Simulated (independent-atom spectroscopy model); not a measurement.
**NaIn: microprobe k-ratios**

Material: NaIn, density 4.645 g/cm³ (from a cell in the Crystallography Open Database). k-ratios are calculated against notional pure-element standards by Monte Carlo with 8000 tracks; absorption is included, secondary fluorescence is not, and H to Be give no line.

Input settings:

```yaml
task: "epma"
elements: ["Na", "In"]
counts: [1, 1]
density: 4.645   # g/cm^3
beam_energy: 15.0   # keV
take_off_angle: 40   # deg
```

Beam 15 keV at normal incidence, take-off angle 40°.

| line | mass share (%) | k-ratio | k / mass fraction | escaping fraction | mean depth (nm) |
| --- | --- | --- | --- | --- | --- |
| Na Kα | 16.7 | 0.0702 | 0.42 | 0.29 | 400 |
| In Lα | 83.3 | 0.795 | 0.95 | 0.90 | 340 |

Run: 0.72 s of CPU time on 1 thread of Intel(R) Xeon(R) Processor @ 2.60GHz (shared host), peak memory 0.87 GiB. The time includes the standards where they had not yet been cached.
